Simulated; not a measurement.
Runs of the program on PbO (Litharge). It takes space group P4/nmm (No. 129, tetragonal). The conventional cell has a = 3.990 Å, b = 3.990 Å, c = 5.010 Å, α = 90.00°, β = 90.00°, γ = 90.00°. Pb (site symmetry 4mm) is surrounded by 4 O at 2.33 Å. O (site symmetry -4m2) has 4 Pb at 2.33 Å as nearest neighbours.

```csv
level,gap on the mesh (eV),pressure (GPa),largest force (eV/Å)
PBEsol,(b),-0.9,0.33
r2SCAN,1.71,-0.3,(a)
LDA,1.38,-3.6,0.60
PBE,1.41,(c),0.01
```

Alike in all rows: task band structure; potentials or basis all-electron LAPW, scalar-relativistic; no spin polarisation; cell as given; k mesh 7 × 7 × 6; cutoff (eV) 294; smearing fermi-dirac 0.05 eV; basis error allowed 0.002 eV/atom.

Q: Fill in the values left out.

A: (a) 0.40; (b) 1.36; (c) 3.0.

Caveats: spin-orbit coupling is left out, which as a rule narrows the gap of such compounds by several tenths of an eV; the mesh misses the band edges, which the band path finds closer together.

A k mesh can miss the band edges, and the runs leave out spin-orbit coupling on Pb.

The runs don't all hold the same shells in valence.

Wall-clock times with 4 atoms in the input: LDA band structure, 33 s; PBEsol band structure, 34 s; r2SCAN band structure, 35 s; PBE band structure, 37 s. They ran on 2 threads of Arm Neoverse V2. The times give a sense of scale, and aren't a controlled comparison. The hosts were shared with other jobs. The program was a development build.
